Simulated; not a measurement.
CaFeAsF: do energies and stresses tell the same story?

Computed with DFT PBE, scalar-relativistic, plane waves, PAW.

Settings: cutoff 420 eV, Γ-centred mesh 10×10×4 on the computed 8-atom cell, Gaussian smearing of 0.10 eV; collinear spin from starting moments 0 0 -0.16 -0.16 0.01 0.01 0 0 μB.

Relaxed cell: P4/nmm, a = 3.888 Å, b = 3.888 Å, c = 8.355 Å, α = 90.00°, β = 90.00°, γ = 90.00°, 8 atoms in the primitive cell. Whether it is the stable form of this composition wasn't checked.

Energies at zero smearing and pressures from the stress tensor, at volumes with shape and atoms relaxed:
```
V (Å³/atom) E − E(first) (meV/atom) P (GPa)
     14.844                     0.00     5.71
     15.318                   -12.14     2.62
     15.791                   -15.88     0.00
     16.265                   -12.46    -2.24
     16.739                    -2.94    -4.13
```

Check P = −dE/dV between neighbouring volumes, and get the bulk modulus from the pressures alone.

With 1 eV/Å³ = 160.2 GPa:
| middle V (Å³/atom) | −ΔE/ΔV (GPa) | mean P (GPa) |
| --- | --- | --- |
| 15.081 | 4.105 | 4.162 |
| 15.554 | 1.266 | 1.309 |
| 16.028 | -1.157 | -1.118 |
| 16.502 | -3.219 | -3.182 |

The two differ by 0.06 GPa at most. The mean of two end pressures misses the average over a step by about ΔV² P″/12, up to 0.04 GPa here; with that taken off 0.01 GPa remains. Around V = 15.791 Å³/atom, the two neighbours give B = −V ΔP/ΔV = 15.791 × 4.85 / 0.947 = 80.9 GPa, against B0 = 80.5 GPa from the Birch–Murnaghan fit of the energies.

Only this magnetic start was tried.

Cost: 6 runs of about 31 core-minutes in all, on AMD EPYC 7B13 (Zen 3) (shared hosts).